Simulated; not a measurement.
Debugging a calculation of TiO

Intended: TiO, PBEsol, plane waves and PAW. The input:

```yaml
crystal:
  lattice:
    - [3.0309987015, 0.0, 0.0]
    - [-1.5154993507, 2.6249218743, 0.0]
    - [0.0, 0.0, 3.2377]
  atoms:
    - { symbol: Ti, position: [0.6666666667, 0.3333333333, 0.0] }
    - { symbol: O, position: [0.0, 0.0, 0.5] }
basis:
  ecutwfc: 420
kpoints:
  mp_grid: { grid: [18, 18, 14] }
hamiltonian:
  xc: pbesol
scf:
  occupations: { method: gaussian, width: 0.1 }
  max_iter: 2
  convergence: { accept_max_iter: true }
  initial_density: { chi_scale: 0, normalization: atom }
output:
  forces: true
  stress: true
  eigenvalues: true
```

Command:

```bash
dft run input.yaml --threads 1 --pin off --max-ram 2560MiB --backend cpu --events-out ev --progress --plain --runs-dir out
```

From the log (HF is the Harris–Foulkes energy, dr2 the density residual in eV):

```text
Warning: output.stress: scf.convergence.accept_max_iter lets an SCF close with its threshold on dr2 unmet. What such a close leaves in the stress no threshold then bounds, and a free energy that looks settled does not show it. To mend it, remove scf.convergence.accept_max_iter
Pseudopotential: Ti, paw, valence charge 12, recommended cutoff 420 eV (normal)
Pseudopotential: O, paw, valence charge 6, recommended cutoff 420 eV (normal)
Crystal: 2 atoms, lattice volume = 25.760 Å³
Basis set: ecut = 420 eV, 503 PW (Γ), exchange–correlation on 48×48×48 points (8 copies of the dense FFT grid, shifted against one another)
Bands: 13, of which v1, the nominal top of the filled ones, is band 9 counted from 1 (8 counted from 0)
Symmetry: 12 space group operations
Space group: P-6m2 (ITA 187), of the structure as read, at distance tolerance 3.0e-5 Å
k-points: 296 of 4536 (time reversal used)
PAW frozen core: Ti, regenerated for the run's functional, and the local potential with it (the file was generated under x = pbe(κ = 0.804, μ = 0.2195), c = pbe(β = 0.0667))
PAW frozen core: O, regenerated for the run's functional, and the local potential with it (the file was generated under x = pbe(κ = 0.804, μ = 0.2195), c = pbe(β = 0.0667))
Initial density: superposition of atomic densities
SCF iter   1: HF=-3037.254975 eV  Δρ=1.27e-1  dr2=5.02e0
SCF iter   2: F=-3036.109425 eV  HF=-3036.209962 eV  Δρ=2.95e-2  dr2=1.74e-1
stopped at the declared iteration budget: scf.max_iter = 2 spent with dr2 = 1.7e-1 eV against the standard gate 1.0e-7 eV (scf.convergence.accept_max_iter; the run is reported unconverged — every observable carries the unconverged density's error)
SCF 1 stopped at its iteration budget after 2 iterations (unconverged): F = -3036.109425 eV  dr2 = 1.74e-1
SCF stopped at the declared iteration budget after 2 iterations (unconverged)
Free energy (F): -3036.109425 eV
E sigma→0 (E₀):  -3036.109318 eV
Entropy (-TS):   -0.000215 eV (-0.107 meV/atom)
Fermi energy:    11.902707 eV
--- Forces (eV/Å), atoms counted from 1 ---
  atom   1  Ti    -0.00000000     0.00000000     0.00000000
  atom   2  O      0.00000000    -0.00000000     0.00000000
--- Stress (GPa, compression-positive) ---
      -32.804261       0.000000       0.000000
        0.000000     -32.804261       0.000000
        0.000000       0.000000     -50.562706
  P = ⅓ Tr σ = -38.7237 GPa (-387.237 kbar)
```

Problem. Why did this happen?

Solution. The fault is an unconverged density accepted at the iteration limit. The numbers come from a density that isn't self-consistent. The cure is a higher limit and no acceptance.

Fix (which also takes the starting density of the reference run):

```diff
 scf:
-  max_iter: 2
-  convergence: { accept_max_iter: true }
-  initial_density: { chi_scale: 0, normalization: atom }
```

With the mended input the run converges and gives a pressure of -40.40 GPa, no gap.

The mended run took 12 s on 1 thread of Intel(R) Xeon(R) Platinum 8259CL CPU @ 2.50GHz (Skylake/Cascade Lake), with other jobs on the host, peak memory 0.48 GiB.

This form isn't the usual stable structure of the compound.